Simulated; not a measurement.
Before relaxation, 1 CH3I a cell, tilted, over a top P site (InP, Fm-3m (No. 225), (1 0 0) face):

```
CELL_PARAMETERS angstrom
7.73375 0.00000 0.00000
0.00000 7.73375 0.00000
0.00000 0.00000 25.58388
ATOMIC_POSITIONS crystal
In 0.25000 0.25000 0.31270
In 0.25000 0.75000 0.31270
In 0.75000 0.25000 0.31270
In 0.75000 0.75000 0.31270
P 0.50000 0.50000 0.31270
P 0.50000 0.00000 0.31270
P 0.00000 0.50000 0.31270
P 0.00000 0.00000 0.31270
In 0.50000 0.50000 0.42066
In 0.50000 0.00000 0.42066
In 0.00000 0.50000 0.42066
In 0.00000 0.00000 0.42066
P 0.75000 0.75000 0.41902
P 0.75000 0.25000 0.41902
P 0.25000 0.75000 0.41902
P 0.25000 0.25000 0.41902
In 0.75000 0.75000 0.52449
In 0.75000 0.25000 0.52449
In 0.25000 0.75000 0.52449
In 0.25000 0.25000 0.52449
P 0.00000 0.00000 0.52907
P 0.00000 0.50000 0.52907
P 0.50000 0.00000 0.52907
P 0.50000 0.50000 0.52907
C 0.20399 0.89663 0.69130
I 0.00000 0.00000 0.64476
H 0.29550 0.00149 0.70181
H 0.14931 0.83928 0.72744
H 0.27332 0.79535 0.66886
```

Method: DFT PBE+D3(BJ), scalar-relativistic, plane waves, PAW. Plane waves to 420 eV, a k mesh through Γ of 3×3×1 on the computed 29-atom cell and Gaussian smearing (0.10 eV); no spin polarisation. A dipole correction removes the field between periodic images along c.

Atoms 1, 2, 3, 4, 5, 6, 7, 8 (counted from 1) are held. The cell is fixed. Force threshold 0.04 eV/Å.

Q: Where does it end?

A: The energy falls by 0.479 eV in 29 steps, to:

```xyz
29
Lattice="7.7337 0.0000 0.0000 0.0000 7.7337 0.0000 0.0000 0.0000 25.5839" Properties=species:S:1:pos:R:3 pbc="T T T"
In    1.9334    1.9334    8.0000
In    1.9334    5.8003    8.0000
In    5.8003    1.9334    8.0000
In    5.8003    5.8003    8.0000
P     3.8669    3.8669    8.0000
P     3.8669    0.0000    8.0000
P     0.0000    3.8669    8.0000
P     0.0000    0.0000    8.0000
In    3.8677    3.8660   10.7594
In    3.8675    0.0050   10.7593
In   -0.0002    3.8650   10.7567
In    0.0032   -0.0020   10.7581
P     5.7949    5.8049   10.7089
P     5.8009    1.9302   10.7407
P     1.9385    5.8023   10.7321
P     1.9362    1.9310   10.7034
In    5.8049    5.7985   13.3966
In    5.8088    1.9313   13.4338
In    1.9396    5.7955   13.4139
In    1.9395    1.9321   13.4416
P     0.0126   -0.0377   13.5197
P    -0.0044    3.8408   13.5189
P     3.8826    0.0287   13.5438
P     3.8659    3.8965   13.5203
C     2.4485    0.0527   17.0950
I     1.6494    2.0265   16.7761
H     2.9510    0.0527   18.0654
H     1.6058   -0.6429   17.0699
H     3.1452   -0.1260   16.2677
```

The end is the local minimum or symmetric point that this start leads to. The slab is only 5.5 Å thick, so the energy isn't converged with thickness.

The reference crystal is the rock-salt form of InP, which isn't its usual structure.

Cost: 1 run of about 72 core-minutes, on Intel Xeon 6975P-C (Granite Rapids) (shared hosts).